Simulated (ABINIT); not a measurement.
HgSe:

```xyz
2
Lattice="0.0000 2.9046 2.9046 2.9046 0.0000 2.9046 2.9046 2.9046 0.0000" Properties=species:S:1:pos:R:3 pbc="T T T"
Hg    0.0000    0.0000    0.0000
Se    2.9046    2.9046    2.9046
```

Measurements of this composition are mostly on another form, of space group No. 216.

Base run:

| Item | Value |
| --- | --- |
| Program | ABINIT 10.8.3 (patched build) |
| Functional | WC |
| Potentials or basis | JTH PAW PBE v2.0 |
| Cutoff | 626 eV |
| k mesh | 8 × 8 × 8 |
| Occupations | fermi-dirac, width 0.05 eV |
| Spin | no spin polarisation |

Its results: band gap on the k mesh none (metal or under the smearing width); pressure -4.0 GPa.

Question: After a change of settings the same cell gave: band gap on the k mesh none (metal or under the smearing width); pressure 1.9 GPa. Which change was it?
A. functional from WC to PBEsol
B. functional from WC to AM05
C. functional from WC to RPBE
D. functional from WC to BLYP

Answer: C.

RPBE binds less tightly than WC, so the same cell stands under more pressure.

Caveats: the PAW data sets were made with another functional, which shifts forces and pressure a little.

Runs at the PBE level aren't shown here.

Run times: 8 timed runs behind this (inputs of 2 atoms) took 61 to 95 s of wall time each (median 76 s), on one thread of Arm Neoverse N1. For example: AM05 single point, 74 s; RPBE single point, 75 s; BLYP single point, 77 s; WC single point, 79 s; PBEsol single point, 95 s. Each time covers all that its run computed. The hosts were shared, so the times are rough.
